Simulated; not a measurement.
Input and output of a relaxation of cell and atoms on an 8-atom cell of InS started from a crystallographic database (a plane-wave code, PBE). The input holds the cell as the database lists it.

input.yaml:
```yaml
crystal:
  lattice:
    - [4.443, 0.0, 0.0]
    - [0.0, 10.642, 0.0]
    - [0.0, 0.0, 3.94]
  atoms:
    - { symbol: In, position: [0.125, 0.121, 0.0] }
    - { symbol: In, position: [0.875, 0.879, 0.0] }
    - { symbol: In, position: [0.625, 0.379, 0.5] }
    - { symbol: In, position: [0.375, 0.621, 0.5] }
    - { symbol: S, position: [0.995, 0.355, 0.0] }
    - { symbol: S, position: [0.005, 0.645, 0.0] }
    - { symbol: S, position: [0.495, 0.145, 0.5] }
    - { symbol: S, position: [0.505, 0.855, 0.5] }
kpoints:
  mp_grid: { grid: [6, 2, 6] }
hamiltonian:
  xc: pbe
scf:
  occupations: { method: fermi_dirac, width: 0.02 }
relax:
  f_tol: 0.005
  cell: {}
```

Run as `dft run input.yaml --threads 4 --pin off --max-ram 7372MiB --backend cpu --events-out ev --progress --plain --runs-dir out`. Wall time 29 s on 4 threads of Intel(R) Xeon(R) Platinum 8488C (Sapphire Rapids), with other jobs on the host; peak host memory 0.76 GiB.

Task: What does the program print?

Result: Output, abridged:
```
Functional definition: PBE
Crystal: 8 atoms, lattice volume = 186.293 Å³
Basis set: ecut = 420 eV, 3645 PW (Γ)
Bands: 46, of which v1, the nominal top of the filled ones, is band 38 counted from 1 (37 counted from 0)
Symmetry: 8 space group operations
Space group: Pnnm (ITA 58)
k-points: 32 of 72
relax step 1: F+E_penalty+E_count = -26003.55866035 eV  max|allowed force component| = 4.064e-1 eV/Å  Δτ_max = 0.0000 Å  P = +2.275 GPa  Ω = 186.293 Å³
relax step 2: F+E_penalty+E_count = -26003.62932976 eV  max|allowed force component| = 3.363e-1 eV/Å  Δτ_max = 0.1936 Å  P = -1.223 GPa  Ω = 206.659 Å³
relax step 3: F+E_penalty+E_count = -26003.69643090 eV  max|allowed force component| = 1.197e-1 eV/Å  Δτ_max = 0.0872 Å  P = -0.307 GPa  Ω = 202.302 Å³
relax step 4: F+E_penalty+E_count = -26003.71168084 eV  max|allowed force component| = 6.347e-2 eV/Å  Δτ_max = 0.0555 Å  P = -0.131 GPa  Ω = 200.887 Å³
relax step 5: F+E_penalty+E_count = -26003.72358851 eV  max|allowed force component| = 4.188e-2 eV/Å  Δτ_max = 0.0329 Å  P = -0.022 GPa  Ω = 203.389 Å³
relax step 6: F+E_penalty+E_count = -26003.72818895 eV  max|allowed force component| = 2.931e-2 eV/Å  Δτ_max = 0.0399 Å  P = +0.024 GPa  Ω = 206.942 Å³
relax step 7: F+E_penalty+E_count = -26003.72995552 eV  max|allowed force component| = 1.611e-2 eV/Å  Δτ_max = 0.0209 Å  P = +0.038 GPa  Ω = 207.785 Å³
relax step 8: F+E_penalty+E_count = -26003.73002315 eV  max|allowed force component| = 1.628e-3 eV/Å  Δτ_max = 0.0028 Å  P = -0.004 GPa  Ω = 208.092 Å³
relax step 9: F+E_penalty+E_count = -26003.73467415 eV  max|allowed force component| = 2.026e-3 eV/Å  Δτ_max = 0.0000 Å  P = -0.004 GPa  Ω = 208.092 Å³  (SCF on a basis re-selected at this cell)
SCF converged after 6 iterations
Free energy (F): -26003.734674 eV
Fermi energy:    6.900273 eV
--- Forces (eV/Å), atoms counted from 1 ---
  atom   1  In    -0.00093      0.00203      0.00000
  atom   2  In      0.00093    -0.00203      0.00000
  atom   3  In    -0.00093    -0.00203      0.00000
  atom   4  In      0.00093      0.00203      0.00000
  atom   5  S       0.00001    -0.00198      0.00000
  atom   6  S     -0.00001      0.00198      0.00000
  atom   7  S       0.00001      0.00198      0.00000
  atom   8  S     -0.00001    -0.00198      0.00000
--- Stress (GPa, compression-positive) ---
        0.020764       0.000000       0.000000
        0.000000      -0.029527       0.000000
        0.000000       0.000000      -0.003237
  P = ⅓ Tr σ = -0.0040 GPa (-0.040 kbar)
--- Relaxed structure (8 steps of the walk, 8 accepted, 1 SCFs on fresh bases) ---
  F+E_penalty+E_count = -26003.73467415 eV   max|allowed force component| = 2.026e-3 eV/Å
  cell:  # Å, volume = 208.0924 Å³
    - [4.851020, 0.000000, 0.000000]
    - [0.000000, 10.715968, 0.000000]
    - [0.000000, 0.000000, 4.003056]
  atoms:
    - { symbol: In, position: [0.120914, 0.120425, 0.000000] }
    - { symbol: In, position: [0.879086, 0.879575, 0.000000] }
    - { symbol: In, position: [0.620914, 0.379575, 0.500000] }
    - { symbol: In, position: [0.379086, 0.620425, 0.500000] }
    - { symbol: S, position: [0.946318, 0.344419, 0.000000] }
    - { symbol: S, position: [0.053682, 0.655581, 0.000000] }
    - { symbol: S, position: [0.446318, 0.155581, 0.500000] }
    - { symbol: S, position: [0.553682, 0.844419, 0.500000] }
```
Iteration counts and the last digits belong to this one run.

In 8 steps the volume changed by +11.7 %; between the first SCF and the last, each on a basis chosen for its cell, the energy fell by 22.0 meV an atom. Final cell: space group Pnnm (No. 58), orthorhombic; conventional cell a = 4.851 Å, b = 10.716 Å, c = 4.003 Å, 26.01 Å³ an atom. Around In lie 3 S at 2.55–2.58 Å and 1 In at 2.84 Å; around S lie 3 In at 2.55–2.58 Å.

The values are computed, spin-unpolarised, and not measurements.
